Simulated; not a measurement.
MnIr:

```
Ir Mn
1.0
     1.32460    0.76476    4.23986
    -1.32460    0.76476    4.23986
     0.00000   -1.52951    4.23986
Ir Mn
1 1
Direct
  0.00000 0.00000 0.00000
  0.50000 0.50000 0.50000
```

The cell comes from a database or a generator and needn't be the stable form of this composition.

Base run:

- Program: an electronic-structure code
- Functional: LDA
- Potentials or basis: all-electron LAPW, scalar-relativistic
- Cutoff: 300 eV (chosen from the basis error)
- Basis error allowed: 0.001 eV/atom
- k mesh: 12 × 12 × 12
- Occupations: fermi-dirac, width 0.05 eV
- Spin: collinear spin, ferromagnetic start
- Starting moments: [0.6, 4.0] μB

Its results: pressure -17.0 GPa; net moment 0.66 μB per cell; site moments Ir -0.04; Mn +0.70 μB.

Question: The run is repeated on the same cell with these changes: functional from LDA to PBEsol. What comes out?

Answer: Pressure -7.7 GPa; net moment 1.20 μB per cell; site moments Ir -0.06; Mn +1.26 μB.

PBEsol binds less tightly than LDA, so the same cell stands under more pressure.

Caveats: the moment fell far below its start of 4 μB, so a state of higher moment may lie lower in energy.

Wall-clock times with 2 atoms in the input: PBEsol band structure, 1.9 min; LDA band structure, 2.1 min. They ran on 2 threads of Intel Xeon at 2.7 GHz. Each time covers all that its run computed. The hosts were shared, and the program was a development build.
